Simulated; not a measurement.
The cell is COD entry 1536375, as deposited and not checked against the literature; nothing was relaxed.

Below is the log of a run of the program.

```
Hg: projections on atomic orbitals take those of the free atom 1s2 2s2 2p6 3s2 3p6 3d10 4s2 4p6 4d10 4f14 5s2 5p6 5d10 6s2, of charge +0.00 (hamiltonian.pseudopotentials.projection_atoms)
Br: projections on atomic orbitals take those of the free atom 1s2 2s2 2p6 3s2 3p6 3d10 4s2 4p5, of charge +0.00 (hamiltonian.pseudopotentials.projection_atoms)
LAPW: plane waves up to 9.654 Å⁻¹, error target 5.0e-4 eV per atom; small_component_spin mean_spin; Br in spheres of 1.170 Å, 25 of its electrons in bands, Dirac shells []; Hg in spheres of 1.275 Å, 44 of its electrons in bands, Dirac shells []
Engine: dft
Pseudopotentials: kind: all_electron
Pseudopotential: Hg, LAPW, valence charge 44, Koelling and Harmon's equation, gaussian nucleus
Pseudopotential: Br, LAPW, valence charge 25, Koelling and Harmon's equation, gaussian nucleus
Functional definition: PBE
  parameter kappa = 0.804
  parameter beta = 0.06672455060314922
  exchange = pbe_x(kappa = kappa, mu = beta*pi^2/3)
  correlation = pbe_c(beta = beta)
Crystal: 6 atoms, lattice volume = 196.370 Å³
Basis set: ecut = 355.05466031047723 eV, 2991 PW (Γ), exchange–correlation at level 2
Bands: 113, of which v1, the nominal top of the filled ones, is band 94 counted from 1 (93 counted from 0)
Symmetry: 4 space group operations
Space group: Cmc21 (ITA 36), of the structure as read, at distance tolerance 5.8e-5 Å
k-points: 18 of 50
Non-local potential: Hg, projectors of the file, none
Non-local potential: Br, projectors of the file, none
Initial density: superposition of atomic densities (chi_scale 0.1, normalization cell, long waves kept (reshape's long-wave potential 0.45 eV rms))
Initial wavefunctions: plane waves of lowest kinetic energy (no species holds an atomic orbital)
Functional: x = pbe(κ = 0.804, μ = 0.2195149727645171), c = pbe(β = 0.06672455060314922)
iter 1 solved again at ethr=1.73e-3 eV; its pass at ethr=1.00e-1 eV (dr2=3.24e0 eV) is discarded
SCF iter   1: F=—  HF=-1351364.251074 eV  |F-HF|=—  |Δ(HF+E_count)|=         —  Δρ=2.45e-2  dr2=3.24e0  ethr=1.73e-3  ⟨swp⟩=2.0  Hψ=12307  notcnv=0
preconditioner: auto → Resta (q_TF=auto, 2.709 Å⁻¹)  ε∞=3.0  [insulator: Δε(μ)=2.859 eV  Ē_g=13.488 eV  σ=0.030 eV  W_gap=1.00  n_scr=60 (ndim 8)  ℏωp=19.1 eV  f_vac=0.361  D(μ)=0.00/eV (n_scr^D=0)  ε∞_Penn≈3.0]
SCF iter   2: F=—  HF=-1351363.170511 eV  |F-HF|=—  |Δ(HF+E_count)|=    1.08e0  Δρ=1.00e-2  dr2=3.96e-1  ethr=1.73e-3  ⟨swp⟩=3.0  Hψ=6312  notcnv=0
SCF iter   3: F=—  HF=-1351363.076891 eV  |F-HF|=—  |Δ(HF+E_count)|=   9.36e-2  Δρ=5.64e-3  dr2=1.28e-1  ethr=2.11e-4  ⟨swp⟩=2.1  Hψ=6175  notcnv=0
iter 4 solved again at ethr=3.18e-6 eV; its pass at ethr=6.79e-5 eV (dr2=5.98e-3 eV) is discarded
SCF iter   4: F=—  HF=-1351363.052829 eV  |F-HF|=—  |Δ(HF+E_count)|=         —  Δρ=1.64e-3  dr2=5.96e-3  ethr=3.18e-6  ⟨swp⟩=2.0  Hψ=10314  notcnv=0
the basis was enlarged: its passes take 8.5 MiB over the memory plan, 2 of 2 planned eigensolver slots
SCF iter   5: F=—  HF=-1351363.051000 eV  |F-HF|=—  |Δ(HF+E_count)|=   1.83e-3  Δρ=4.87e-4  dr2=4.51e-4  ethr=3.17e-6  ⟨swp⟩=2.0  Hψ=5833  notcnv=0
SCF iter   6: F=—  HF=-1351363.051377 eV  |F-HF|=—  |Δ(HF+E_count)|=   3.77e-4  Δρ=1.45e-4  dr2=4.53e-5  ethr=2.40e-7  ⟨swp⟩=3.0  Hψ=5976  notcnv=0
SCF iter   7: F=—  HF=-1351363.051431 eV  |F-HF|=—  |Δ(HF+E_count)|=   5.40e-5  Δρ=6.47e-5  dr2=1.18e-5  ethr=2.41e-8  ⟨swp⟩=3.0  Hψ=6049  notcnv=0
SCF iter   8: F=—  HF=-1351363.051446 eV  |F-HF|=—  |Δ(HF+E_count)|=   1.49e-5  Δρ=2.39e-5  dr2=1.76e-6  ethr=6.27e-9  ⟨swp⟩=3.0  Hψ=6074  notcnv=0
SCF iter   9: F=-1351363.051449 eV  HF=-1351363.051449 eV  |F-HF|=2.50e-7  |Δ(HF+E_count)|=   3.31e-6  Δρ=5.98e-6  dr2=9.56e-8  ethr=9.37e-10  ⟨swp⟩=3.0  Hψ=6191  notcnv=0
SCF 1 converged in 9 iterations: F = -1351363.051449 eV  dr2 = 9.56e-8
NSCF: frozen V_eff on 65 k-points
SCF converged after 9 iterations
Free energy (F): -1351363.051449 eV
Harris-Foulkes:  -1351363.051449 eV  (|F-HF|=2.50e-7)
Internal energy: -1351363.051449 eV  (E = F + TS)
E sigma→0 (E₀):  -1351363.051449 eV
Fermi energy:    6.886719 eV
--- Per-component energies (eV) ---
  E_band       = -18035.998342
  E_kinetic    = 1512298.404693
  E_xc         = -30316.206552
  E_electrostatic = -2833345.249591  (all electrons and nuclei)
  E_smearing   = -0.000000  (= −TS)
  E_closure    = 0.000000  (closes the sum)
  E_atoms      = -1351353.456497  (free atoms, spherical and without spin; not in F)
  Σ components = -1351363.051449   (vs F -1351363.051449, Δ=0.00e0)
  Basis errors (estimates in eV, not in F): energy 2.8e-4 per atom: plane waves 2.6e-4 (1.5e-4 summed), levels above the bands 1.8e-155, relativity 5.8e-8, radial functions 2.2e-5, core shells 3.6e-7; eigenvalues (radial functions only) 8.3e-7; not estimated: angular momenta, meshes, grids; target (lapw.basis_error) 5.0e-4; muffin-tin radii Br 1.170 Å, Hg 1.275 Å
--- Forces (eV/Å), atoms counted from 1 ---
  atom   1  Hg     0.00000000    -0.00565066    -0.00687074
  atom   2  Hg     0.00000000     0.00565066    -0.00687074
  atom   3  Br     0.00000000    -0.29530751    -0.33863833
  atom   4  Br    -0.00000000     0.29530751    -0.33863833
  atom   5  Br     0.00000000    -0.29167849     0.34549469
  atom   6  Br    -0.00000000     0.29167849     0.34549469
  max |Σ_I F_I| component: 2.87e-5 eV/Å
--- Stress (GPa, compression-positive) ---
        1.709690      -0.000000      -0.000000
       -0.000000       3.542665       0.000000
       -0.000000       0.000000       2.960268
  P = ⅓ Tr σ = 2.7375 GPa (27.375 kbar)
--- Band table (eV; the first three rows and the last of 18) ---
  k-point 0: bands = ["-338.0443", "-338.0443", "-338.0399", "-338.0399", "-337.9754", "-337.9754", "-337.9753", "-337.9753", "-337.9682", "-337.9682", "-225.1240", "-225.1240", "-225.1225", "-225.1225", "-160.6646", "-160.6646", "-160.6645", "-160.6645", "-160.4777", "-160.4777", "-160.4757", "-160.4757", "-160.4756", "-160.4756", "-160.4734", "-160.4734", "-107.7639", "-107.7639", "-85.7404", "-85.7404", "-85.7404", "-85.7404", "-85.6948", "-85.6948", "-85.6918", "-85.6918", "-85.6776", "-85.6776", "-85.6775", "-85.6775", "-85.6746", "-85.6746", "-56.3681", "-56.3681", "-56.1669", "-56.1669", "-56.1653", "-56.1653", "-53.9305", "-53.9304", "-53.9287", "-53.9286", "-53.8811", "-53.8811", "-53.8801", "-53.8801", "-53.8795", "-53.8795", "-53.8785", "-53.8785", "-53.7390", "-53.7390", "-53.7388", "-53.7388", "-53.7365", "-53.7365", "-53.7362", "-53.7362", "-8.4044", "-8.2424", "-7.9423", "-7.7453", "-0.7186", "-0.6116", "-0.0926", "-0.0632", "-0.0599", "-0.0509", "0.4636", "0.4646", "0.5603", "0.5641", "2.1845", "2.4527", "3.5826", "4.1238", "4.8207", "4.9566", "5.1519", "5.1701", "5.2654", "5.3584", "5.4916", "5.5441", "8.1268", "9.2674", "10.5946", "10.6517", "12.0953", "12.1952", "14.5014", "14.6640", "14.8754", "15.5313", "15.9174", "16.5308", "16.5357", "16.8287", "16.9108", "16.9766", "17.2925", "17.3358", "17.4974"]
  k-point 1: bands = ["-338.0443", "-338.0443", "-338.0399", "-338.0399", "-337.9754", "-337.9754", "-337.9753", "-337.9753", "-337.9682", "-337.9682", "-225.1240", "-225.1240", "-225.1225", "-225.1225", "-160.6646", "-160.6646", "-160.6645", "-160.6645", "-160.4777", "-160.4777", "-160.4757", "-160.4757", "-160.4756", "-160.4756", "-160.4734", "-160.4734", "-107.7639", "-107.7639", "-85.7404", "-85.7404", "-85.7404", "-85.7404", "-85.6948", "-85.6948", "-85.6918", "-85.6918", "-85.6776", "-85.6776", "-85.6775", "-85.6775", "-85.6746", "-85.6746", "-56.3681", "-56.3681", "-56.1669", "-56.1669", "-56.1653", "-56.1653", "-53.9304", "-53.9304", "-53.9286", "-53.9286", "-53.8811", "-53.8811", "-53.8801", "-53.8801", "-53.8795", "-53.8795", "-53.8785", "-53.8785", "-53.7390", "-53.7390", "-53.7388", "-53.7388", "-53.7365", "-53.7365", "-53.7362", "-53.7362", "-8.3392", "-8.3392", "-7.8281", "-7.8281", "-0.6632", "-0.6632", "-0.0742", "-0.0742", "-0.0615", "-0.0615", "0.4641", "0.4641", "0.5620", "0.5620", "2.2880", "2.2880", "3.9248", "3.9248", "4.9178", "4.9178", "5.0169", "5.0169", "5.3016", "5.3016", "5.5752", "5.5752", "8.6764", "8.6764", "10.6672", "10.6672", "12.1450", "12.1450", "14.4188", "14.4188", "15.5701", "15.5701", "16.0622", "16.0622", "16.6301", "16.6301", "17.0326", "17.0326", "17.3195", "17.3195", "17.6325"]
  k-point 2: bands = ["-338.0443", "-338.0443", "-338.0399", "-338.0399", "-337.9754", "-337.9754", "-337.9753", "-337.9753", "-337.9682", "-337.9682", "-225.1240", "-225.1240", "-225.1225", "-225.1225", "-160.6646", "-160.6646", "-160.6645", "-160.6645", "-160.4777", "-160.4777", "-160.4757", "-160.4757", "-160.4756", "-160.4756", "-160.4734", "-160.4734", "-107.7639", "-107.7639", "-85.7404", "-85.7404", "-85.7404", "-85.7404", "-85.6948", "-85.6948", "-85.6918", "-85.6918", "-85.6776", "-85.6776", "-85.6775", "-85.6775", "-85.6746", "-85.6746", "-56.3681", "-56.3681", "-56.1670", "-56.1670", "-56.1654", "-56.1654", "-53.9305", "-53.9304", "-53.9287", "-53.9286", "-53.8811", "-53.8811", "-53.8801", "-53.8801", "-53.8795", "-53.8795", "-53.8785", "-53.8785", "-53.7390", "-53.7390", "-53.7388", "-53.7388", "-53.7365", "-53.7365", "-53.7362", "-53.7362", "-8.3188", "-8.1780", "-7.9164", "-7.7506", "-0.6814", "-0.5795", "-0.0837", "-0.0686", "0.0237", "0.0431", "0.4532", "0.4568", "0.5631", "0.5659", "2.1775", "2.2607", "3.4895", "3.9311", "4.4426", "4.5740", "4.7310", "5.0201", "5.0588", "5.2609", "5.3480", "5.5520", "8.6958", "9.2296", "11.2276", "11.3018", "11.9627", "12.0659", "13.9790", "14.5275", "14.8875", "15.2133", "15.6978", "15.8836", "15.9933", "16.5673", "16.8212", "17.1123", "17.4268", "17.7644", "17.8162"]
  k-point 17: bands = ["-338.0443", "-338.0443", "-338.0399", "-338.0399", "-337.9754", "-337.9754", "-337.9753", "-337.9753", "-337.9682", "-337.9682", "-225.1240", "-225.1240", "-225.1225", "-225.1225", "-160.6646", "-160.6646", "-160.6645", "-160.6645", "-160.4777", "-160.4777", "-160.4757", "-160.4757", "-160.4756", "-160.4756", "-160.4734", "-160.4734", "-107.7639", "-107.7639", "-85.7404", "-85.7404", "-85.7404", "-85.7404", "-85.6948", "-85.6948", "-85.6918", "-85.6918", "-85.6776", "-85.6776", "-85.6775", "-85.6775", "-85.6746", "-85.6746", "-56.3683", "-56.3683", "-56.1672", "-56.1672", "-56.1655", "-56.1655", "-53.9305", "-53.9305", "-53.9287", "-53.9287", "-53.8811", "-53.8811", "-53.8801", "-53.8801", "-53.8795", "-53.8795", "-53.8784", "-53.8784", "-53.7390", "-53.7390", "-53.7388", "-53.7388", "-53.7365", "-53.7365", "-53.7362", "-53.7362", "-7.9980", "-7.9980", "-7.8130", "-7.8130", "-0.5116", "-0.5116", "0.0887", "0.0887", "0.1189", "0.1189", "0.4657", "0.4657", "0.5250", "0.5250", "2.1126", "2.1126", "3.0140", "3.0140", "4.0006", "4.0006", "4.0489", "4.0489", "5.1148", "5.1148", "5.3113", "5.3113", "8.9010", "8.9010", "11.3313", "11.3313", "12.8614", "12.8614", "13.2778", "13.2778", "15.0115", "15.0115", "15.7559", "15.7559", "16.5581", "16.5581", "17.1632", "17.1632", "17.2461", "17.2461", "19.5356"]
--- Löwdin populations: 6 sites ---
  site symbol       q [e]
     0     Hg     78.9434
     1     Hg     78.9434
     2     Br     35.4409
     3     Br     35.4409
     4     Br     35.4412
     5     Br     35.4412
  spilling = 0.001163 (of n_electrons = 300.000000)
```

The cell and starting positions:

```
CELL_PARAMETERS angstrom
2.31400 -3.40100 0.00000
2.31400 3.40100 0.00000
0.00000 0.00000 12.47600
ATOMIC_POSITIONS crystal
Hg 0.83130 0.16870 0.49590
Hg 0.16870 0.83130 0.99590
Br 0.09940 0.90060 0.36540
Br 0.90060 0.09940 0.86540
Br 0.43630 0.56370 0.12670
Br 0.56370 0.43630 0.62670
```

Parts of the input that the log doesn't repeat:

```yaml
  band_path:
    path:
      - [0.0, 0.0, 0.0]
      - [0.5, -0.5, 0.0]
      - [0.6342680012, -0.3657319988, 0.0]
      - [0.3657319988, 0.3657319988, 0.0]
      - [0.0, 0.0, 0.0]
      - [0.0, 0.0, -0.5]
      - [0.3657319988, 0.3657319988, -0.5]
      - [0.6342680012, -0.3657319988, -0.5]
      - [0.5, -0.5, -0.5]
    npoints: 8
output:
  forces: true
  stress: true
  eigenvalues: true
  populations: true
  dos: { projected: true, de: 0.2, e_range: [-14, 8] }
```

Task: Write the input that produced this log.

Result: 
```yaml
crystal:
  lattice:
    - [2.314, -3.401, 0.0]
    - [2.314, 3.401, 0.0]
    - [0.0, 0.0, 12.476]
  atoms:
    - { symbol: Hg, position: [0.8313, 0.1687, 0.4959] }
    - { symbol: Hg, position: [0.1687, 0.8313, 0.9959] }
    - { symbol: Br, position: [0.0994, 0.9006, 0.3654] }
    - { symbol: Br, position: [0.9006, 0.0994, 0.8654] }
    - { symbol: Br, position: [0.4363, 0.5637, 0.1267] }
    - { symbol: Br, position: [0.5637, 0.4363, 0.6267] }
kpoints:
  mp_grid: { grid: [5, 5, 2] }
  band_path:
    path:
      - [0.0, 0.0, 0.0]
      - [0.5, -0.5, 0.0]
      - [0.6342680012, -0.3657319988, 0.0]
      - [0.3657319988, 0.3657319988, 0.0]
      - [0.0, 0.0, 0.0]
      - [0.0, 0.0, -0.5]
      - [0.3657319988, 0.3657319988, -0.5]
      - [0.6342680012, -0.3657319988, -0.5]
      - [0.5, -0.5, -0.5]
    npoints: 8
scf:
  occupations: { method: fermi_dirac, width: 0.03 }
hamiltonian:
  xc: pbe
  pseudopotentials: { kind: all_electron, lapw: { basis_error: 0.0005 } }
output:
  forces: true
  stress: true
  eigenvalues: true
  populations: true
  dos: { projected: true, de: 0.2, e_range: [-14, 8] }
```
This is the input that was run; digits and keys that the log doesn't show could differ in an equivalent one.

Time and hardware: the run behind this (6 atoms in its input) took 3.8 min of wall time on 2 threads (processor not recorded). The program was a development build.
